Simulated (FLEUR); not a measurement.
Here is a FLEUR MaX-R8.1 (later development tree) calculation.

inp.xml

```xml
<?xml version="1.0" encoding="UTF-8" standalone="no"?>
<fleurInput fleurInputVersion="0.39">
   <comment>
      HgS                                                                                                 
   </comment>
   <calculationSetup>
      <cutoffs Kmax="5.16" Gmax="16.0" GmaxXC="16.0" numbands="0"/>
      <scfLoop itmax="60" minDistance="0.00001" maxIterBroyd="15" imix="Anderson" alpha="0.05" precondParam="0.0" spinf="2.0" sdNocoIR="T"/>
      <coreElectrons ctail="T" frcor="F" kcrel="0" coretail_lmax="0"/>
      <xcFunctional name="PBEs" relativisticCorrections="F"/>
      <magnetism jspins="1"/>
      <soc l_soc="F" theta="0.0" phi="0.0" spav="F"/>
      <expertModes spex="0" secvar="F"/>
      <geometryOptimization l_f="T" forcealpha="1.0" forcemix="BFGS" epsdisp="0.0005" epsforce="0.0002"/>
      <ldaU l_linMix="F" mixParam="0.05" spinf="1.0"/>
   </calculationSetup>
   <cell>
      <bzIntegration valenceElectrons="78.0" mode="hist" fermiSmearingEnergy="0.00183747">
         <kPointListSelection listName="default-1"/>
         <!-- k-points included here -->
         <xi:include xmlns:xi="http://www.w3.org/2001/XInclude" href="kpts.xml"> </xi:include>
      </bzIntegration>
      <!-- symmetry operations included here -->
      <xi:include xmlns:xi="http://www.w3.org/2001/XInclude" href="sym.xml"> </xi:include>
      <bulkLattice scale="1.0">
         <bravaisMatrix>
            <row-1>    7.8329147864669988     0.0000000000000000     0.0000000000000000</row-1>
            <row-2>   -3.9164573932334994     6.7835031907846979     0.0000000000000000</row-2>
            <row-3>    0.0000000000000000     0.0000000000000000    17.9448392792015987</row-3>
         </bravaisMatrix>
      </bulkLattice>
   </cell>
   <atomSpecies>
      <species name="Mercury (Hg)" element="Hg" atomicNumber="80">
         <mtSphere radius="2.16" gridPoints="727" logIncrement="0.018"/>
         <atomicCutoffs lmax="9" lnonsphr="9"/>
         <electronConfig flipSpins="F">
            <coreConfig>(1s1/2) (2s1/2) (2p1/2) (2p3/2) (3s1/2) (3p1/2) (3p3/2) (4s1/2) (3d3/2) (3d5/2) (4p1/2) (4p3/2) (4d3/2) (4d5/2) (4f5/2) (4f7/2)</coreConfig>
            <valenceConfig>(5s1/2) (5p1/2) (5p3/2) (6s1/2) (5d3/2) (5d5/2)</valenceConfig>
         </electronConfig>
         <energyParameters s="6" p="6" d="5" f="5"/>
         <lo type="SCLO" l="0" n="5" eDeriv="0"/>
         <lo type="SCLO" l="1" n="5" eDeriv="0"/>
         <lo type="SCLO" l="1" n="5" eDeriv="1"/>
         <lo type="SCLO" l="2" n="5" eDeriv="2"/>
         <lo type="SCLO" l="3" n="5" eDeriv="2"/>
      </species>
      <species name="Sulfur (S)" element="S" atomicNumber="16">
         <mtSphere radius="1.9" gridPoints="641" logIncrement="0.018"/>
         <atomicCutoffs lmax="8" lnonsphr="8"/>
         <electronConfig flipSpins="F">
            <coreConfig>(1s1/2) (2s1/2) (2p1/2) (2p3/2)</coreConfig>
            <valenceConfig>(3s1/2) (3p1/2) (3p3/2)</valenceConfig>
            <stateOccupation state="(3p1/2)" spinUp="0.666667" spinDown="0.666667"/>
            <stateOccupation state="(3p3/2)" spinUp="1.333333" spinDown="1.333333"/>
         </electronConfig>
         <energyParameters s="3" p="3" d="3" f="4"/>
         <lo type="SCLO" l="0" n="3" eDeriv="2"/>
         <lo type="SCLO" l="1" n="3" eDeriv="2"/>
         <lo type="SCLO" l="2" n="3" eDeriv="2"/>
         <lo type="SCLO" l="3" n="4" eDeriv="2"/>
      </species>
   </atomSpecies>
   <atomGroups>
      <atomGroup species="Mercury (Hg)">
         <relPos label="                   1">.2802000000 .2802000000 .0000000000</relPos>
         <relPos label="                   2">.0000000000 -.2802000000 1.000/3.000</relPos>
         <relPos label="                   3">-.2802000000 .0000000000 -1.000/3.000</relPos>
         <force calculate="T" relaxXYZ="TTT"/>
      </atomGroup>
      <atomGroup species="Sulfur (S)">
         <relPos label="                   4">-.4889000000 -.4889000000 1.000/2.000</relPos>
         <relPos label="                   5">.0000000000 .4889000000 -1.000/6.000</relPos>
         <relPos label="                   6">.4889000000 .0000000000 1.000/6.000</relPos>
         <force calculate="T" relaxXYZ="TTT"/>
      </atomGroup>
   </atomGroups>
   <output dos="F" band="F" slice="F">
      <checks vchk="F" cdinf="F"/>
      <bandDOS minEnergy="-.5*Htr" maxEnergy="0.5*Htr" sigma="0.015" storeEVData="T"/>
      <vacuumDOS vacdos="F" integ="F" star="F" nstars="0" locx1="0.0" locy1="0.0" locx2="0.0" locy2="0.0" nstm="0" tworkf="0.0"/>
      <unfoldingBand unfoldBand="F" supercellX="1" supercellY="1" supercellZ="1"/>
      <plotting iplot="0" polar="F">
         <plot TwoD="T" vec1="  1.0  0.0  0.0" vec2="  0.0  1.0  0.0" vec3="  0.0  0.0  1.0" zero="  0.0  0.0  0.0" file="plot"/>
      </plotting>
      <chargeDensitySlicing numkpt="0" minEigenval="0.0" maxEigenval="0.0" nnne="0" pallst="F"/>
      <specialOutput eonly="F"/>
      <moessbauerParams electricFieldGradient="T" isomerShift="T" coreHyperfine="T" valenceHyperfine="T"/>
      <magneticCircularDichroism mcd="F" energyLo="-10.0" energyUp="0.0"/>
   </output>
  <!-- We include the file relax.xml here to enable relaxations (see documentation) -->
  <xi:include xmlns:xi="http://www.w3.org/2001/XInclude" href="relax.xml"> <xi:fallback/> </xi:include>
</fleurInput>
```

The input crystal.txt:

```
HgS
&input cartesian=F /
4.1450000000  0.0000000000  0.0000000000
-2.0725000000  3.5896752987  0.0000000000
0.0000000000  0.0000000000  9.4960000000
1.8897261246
1.0 1.0 1.0

6
80 0.2802000000  0.2802000000  0.0000000000
80 0.0000000000  0.7198000000  0.3333333333
80 0.7198000000  0.0000000000  0.6666666667
16 0.5111000000  0.5111000000  0.5000000000
16 0.0000000000  0.4889000000  0.8333333333
16 0.4889000000  0.0000000000  0.1666666667

&kpt div1=8 div2=8 div3=3 gamma=T /
```

Potentials or basis: all-electron, FLAPW.

Launch:

```sh
$ inpgen -f crystal.txt -profile fastHighL
$ # inp.xml edited to the form shown
$ mpirun -n 4 fleur_MPI -pe_per_kpt 1
```

Q: Estimate the band gap on the k mesh.

A: 1.35 eV, indirect (least direct gap 1.38 eV).

Q: Estimate the largest force.

A: 0.174 eV/Å.

Core levels (eV from the Fermi level):
| atom | levels |
| --- | --- |
| 1 Hg | 1s1/2 -83016.9, 2s1/2 -14698.7, 2p1/2 -14101.3, 2p3/2 -12154.2, 3s1/2 -3484.9, 3p1/2 -3216.2, 3p3/2 -2785.0, 4s1/2 -763.2, 3d3/2 -2340.7, 3d5/2 -2248.3, 4p1/2 -648.1, 4p3/2 -543.9, 4d3/2 -356.0, 4d5/2 -336.6, 4f5/2 -94.6, 4f7/2 -90.4 |
| 2 Hg | 1s1/2 -83016.9, 2s1/2 -14698.7, 2p1/2 -14101.3, 2p3/2 -12154.2, 3s1/2 -3484.9, 3p1/2 -3216.2, 3p3/2 -2785.0, 4s1/2 -763.2, 3d3/2 -2340.7, 3d5/2 -2248.3, 4p1/2 -648.1, 4p3/2 -543.9, 4d3/2 -356.0, 4d5/2 -336.6, 4f5/2 -94.6, 4f7/2 -90.4 |
| 3 Hg | 1s1/2 -83016.9, 2s1/2 -14698.7, 2p1/2 -14101.3, 2p3/2 -12154.2, 3s1/2 -3484.9, 3p1/2 -3216.2, 3p3/2 -2785.0, 4s1/2 -763.2, 3d3/2 -2340.7, 3d5/2 -2248.3, 4p1/2 -648.1, 4p3/2 -543.9, 4d3/2 -356.0, 4d5/2 -336.6, 4f5/2 -94.6, 4f7/2 -90.4 |
| 4 S | 1s1/2 -2394.9, 2s1/2 -204.7, 2p1/2 -150.6, 2p3/2 -149.3 |
| 5 S | 1s1/2 -2394.9, 2s1/2 -204.7, 2p1/2 -150.6, 2p3/2 -149.3 |
| 6 S | 1s1/2 -2394.9, 2s1/2 -204.7, 2p1/2 -150.6, 2p3/2 -149.3 |

Caveat: spin-orbit coupling is left out, which moves the levels of the heavy elements; an odd mesh through Γ misses points on the zone boundary, where band edges often lie. Expect the measured gap to be larger: semilocal functionals such as PBEsol lack the derivative discontinuity.

Run time: the PBEsol single point behind this (6 atoms in its input) needed 43 min (wall time) on 4 MPI ranks of Intel Xeon at 2.5 GHz (Skylake/Cascade Lake). Launch command: `inpgen -f crystal.txt -profile fastHighL; mpirun -n 4 fleur_MPI -pe_per_kpt 1`. The host was shared with other jobs, which can slow a run.
